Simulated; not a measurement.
Crystal: GaAs.

```xyz
4
Lattice="3.9936 0.0000 0.0000 -1.9968 3.4586 0.0000 0.0000 0.0000 6.5861" Properties=species:S:1:pos:R:3 pbc="T T T"
As    2.0082    1.1811    5.7777
As    0.0163    2.2891    2.4137
Ga    2.0356    1.1269    3.3187
Ga    0.0487    2.3389    6.5572
```

The cell comes from a database or a generator and needn't be the stable form of this composition.

The cell isn't the ideal one: atoms moved at random.

| Property | Result |
| --- | --- |
| Program | unnamed code |
| Task | relaxation of the atoms |
| Functional | PBE |
| Potentials or basis | all-electron PAW datasets made for the crystal |
| k mesh | 6 × 6 × 3 |
| Occupations | cold, width 0.05 eV |
| Spin | collinear spin, ferromagnetic start |
| Starting moments | [0.5, 0.5, 0.0, 0.0] μB |
| Fixed moment | 1 μB |

At the start: volume 22.74 Å³/atom.

Question: Where does the relaxation end?

Answer: Over 4 steps the energy falls by 4.5 meV/atom; space group P6_3mc (No. 186, to 0.05 Å).

The path:
```tsv
step	energy change (eV)	largest force (eV/Å)
1	0.0000	0.3758
2	-0.0150	0.1396
3	-0.0182	0.0045
4	-0.0182	0.0045
```

Final structure:
```
CELL_PARAMETERS angstrom
3.99359 0.00000 0.00000
-1.99680 3.45855 0.00000
0.00000 0.00000 6.58611
ATOMIC_POSITIONS crystal
As 0.67530 0.33561 0.87167
As 0.34040 0.66716 0.37163
Ga 0.67385 0.33376 0.50000
Ga 0.34203 0.66893 0.99996
```

Caveat: the total moment is fixed, so each spin has its own Fermi level.

Time and hardware: the PBE relaxation behind this (4 atoms in its input) took 3.3 min (wall time) on 2 threads of Arm Neoverse V1, with a peak memory of 1.5 GiB. Launch command: `dft run input.yaml --threads 2 --pin off --max-ram 6144MiB --backend cpu --events-out ev --progress --plain --runs-dir out`. The host was shared, and the program was a development build.
